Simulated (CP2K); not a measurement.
InTe:

```
Te In
1.0
     3.88236    0.00000    0.00000
     0.00000    3.88236    0.00000
     0.00000    0.00000    3.88236
Te In
1 1
Direct
  0.50000 0.50000 0.50000
  0.00000 0.00000 0.00000
```

The cell comes from a database or a generator and needn't be the stable form of this composition.

Base run:

```yaml
Program: CP2K 2026.2
Functional: PBE
Potentials_or_basis: POTENTIAL_UZH Te GTH-PBE-q6, In GTH-PBE-q13; TZVP-MOLOPT-PBE-GTH basis
Density_cutoff: 6123 eV
k_mesh: 7 × 7 × 7
Occupations: fermi-dirac, width 0.05 eV
Spin: no spin polarisation
```

Its results: band gap on the k mesh none (metal or under the smearing width); pressure 0.6 GPa.

Problem. The run is repeated on the same cell with these changes: functional from PBE to PBEsol; ngrids from 4 to 5. What comes out?

Solution. Band gap on the k mesh none (metal or under the smearing width); pressure -1.8 GPa.

Caveats: spin-orbit coupling is left out, which moves the levels of the heavy elements; the basis of atomic orbitals isn't converged, which shifts pressures, moduli and gaps; the potentials were made for another functional, which shifts forces and pressure (some runs).

Wall times with 2 atoms in the input: PBEsol band structure, 20 s; PBE band structure, 20 s. They ran on one thread of Arm Neoverse V2. Launch command: `OMP_NUM_THREADS=1 cp2k.psmp -i inte_bands.inp -o inte_bands.out`. Each time covers all that its run computed. The hosts were shared, so the times are rough.
